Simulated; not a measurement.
## What moves the pressure of Ga?

```xyz
1
Lattice="-1.4040 1.4040 2.2290 1.4040 -1.4040 2.2290 1.4040 1.4040 -2.2290" Properties=species:S:1:pos:R:3 pbc="T T T"
Ga    0.0000    0.0000    0.0000
```

The cell is COD entry 9012723, as deposited and not checked against the literature; nothing was relaxed.

Level of theory: DFT, PBE, all-electron LAPW, scalar-relativistic.

Numerical set-up: a Γ-centred 16×16×16 k mesh, Fermi–Dirac smearing of 0.03 eV, basis error target 1 meV/atom, no spin polarisation.

In this reference run the pressure is 4.5 GPa (positive in compression). Each change below is made alone, on the same k mesh, with fractional coordinates held unless an atom is moved; x, y and z are the Cartesian axes.

Question: One change shifts the pressure by -6.0 GPa. Which?
A. functional lda
B. volume scaled by 0.97
C. functional r2scan
D. no relativity
E. functional pbesol
F. volume scaled by 1.03

Answer: A. The others give: functional r2scan, -3.4 GPa; no relativity, 0.0 GPa; volume scaled by 0.97, +2.3 GPa; functional pbesol, -3.9 GPa; volume scaled by 1.03, -2.0 GPa.

Cost: 7 timed runs behind this took 13 to 18 s of wall time each (median 15 s), on one thread of AMD EPYC 7B13 (Zen 3) or Intel Xeon Platinum 8488C (Sapphire Rapids). The hosts were shared with other jobs. The program was a development build.
